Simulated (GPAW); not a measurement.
AgPt3:

```
Pt Ag
1.0
     3.90000    0.00000    0.00000
     0.00000    3.90000    0.00000
     0.00000    0.00000    3.90000
Pt Ag
3 1
Direct
  0.50000 0.50000 0.00000
  0.50000 0.00000 0.50000
  0.00000 0.50000 0.50000
  0.00000 0.00000 0.00000
```

```yaml
Program: GPAW 26.7.0
Task: relaxation of cell and atoms
Functional: PBEsol
Dispersion: D4
Potentials_or_basis: PAW data sets generated in the run's folder for this functional
Cutoff: 600 eV
Basis: pw
k_mesh: 6 × 6 × 6
Occupations: fermi-dirac, width 0.05 eV
Spin: no spin polarisation
```

At the start: pressure 3.6 GPa; volume 14.83 Å³/atom.

Question: Where does the relaxation end?

Answer: Over 3 steps the energy falls by 2.2 meV/atom and the volume is 15.03 Å³/atom (+1.4 %); space group Pm-3m (No. 221, to 0.05 Å).

Step by step:
```
step  energy change (eV)  largest force (eV/Å)  pressure (GPa)  volume (Å³)
   1              0.0000                0.0000            3.59        59.32
   2             -0.0040                0.0000            2.63        59.53
   3             -0.0087                0.0000            0.06        60.12
```

Final structure:
```
Pt Ag
1.0
     3.91752    0.00000    0.00000
     0.00000    3.91752    0.00000
     0.00000    0.00000    3.91752
Pt Ag
3 1
Direct
  0.50000 0.50000 0.00000
  0.50000 0.00000 0.50000
  0.00000 0.50000 0.50000
  0.00000 0.00000 0.00000
```

Caveat: the real-space grid changes only in steps as the cell moves; pairwise dispersion overbinds metals, which lowers pressure and volume.

Cost: the PBEsol+D4 cell relaxation behind this (4 atoms in its input) took 2.5 min of wall time on one thread of Arm Neoverse V1. The host was shared with other jobs, which can slow a run.
